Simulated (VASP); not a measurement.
Write the native input for VASP 6.6.1 that does the following.

```yaml
Task: single point
Functional: PBE
Potentials_or_basis: VASP PAW PBE potentials, release 64 (Ba_sv, C)
Cutoff: 520 eV
k_mesh: 9 × 9 × 9
Occupations: gaussian, width 0.011 eV
Spin: no spin polarisation
Further_INCAR_settings: ALGO = Normal; EDIFF = 1e-07
```

The structure of BaC2 lies in POSCAR:

```
BaC2
1.0
   -2.2035210000      2.2035210000      3.6344930000
    2.2035210000     -2.2035210000      3.6344930000
    2.2035210000      2.2035210000     -3.6344930000
Ba C
1 2
Direct
    0.0000000000      0.0000000000      0.0000000000
    0.4129920000      0.4129920000      0.0000000000
    0.5870080000      0.5870080000      0.0000000000
```

The cell comes from a database or a generator and needn't be the stable form of this composition.

These files were run (other wordings do the same):

INCAR

```
SYSTEM = BaC2
  PREC = Accurate
  ENCUT = 520
  EDIFF = 1E-7
  ISMEAR = 0
  SIGMA = 0.011
  LREAL = .False.
  LASPH = .True.
  NELM = 60
  ALGO = Normal
  ISIF = 2
  LWAVE = .False.
  LCHARG = .False.
  GGA = PE
```

KPOINTS

```
regular mesh
0
Gamma
  9 9 9
  0 0 0
```

Potentials or basis: VASP PAW PBE potentials, release 64 (Ba_sv, C).

The run is started by

```console
$ cat potpaw_PBE.64/Ba_sv/POTCAR potpaw_PBE.64/C/POTCAR > POTCAR
$ mpirun -np 1 vasp_std > vasp.out
```

It gave:

```json
{
 "Pressure": "0.0 GPa",
 "Largest force": "0.018 eV/Å",
 "Band gap on the k mesh": "1.66 eV, indirect (least direct gap 2.38 eV)"
}
```

Caveat: spin-orbit coupling is left out, which moves the levels of the heavy elements; an odd mesh through Γ misses points on the zone boundary, where band edges often lie.

Wall time 30 s on 1 thread of Intel(R) Xeon(R) 6975P-C (Granite Rapids) (shared host), peak memory 0.23 GiB.
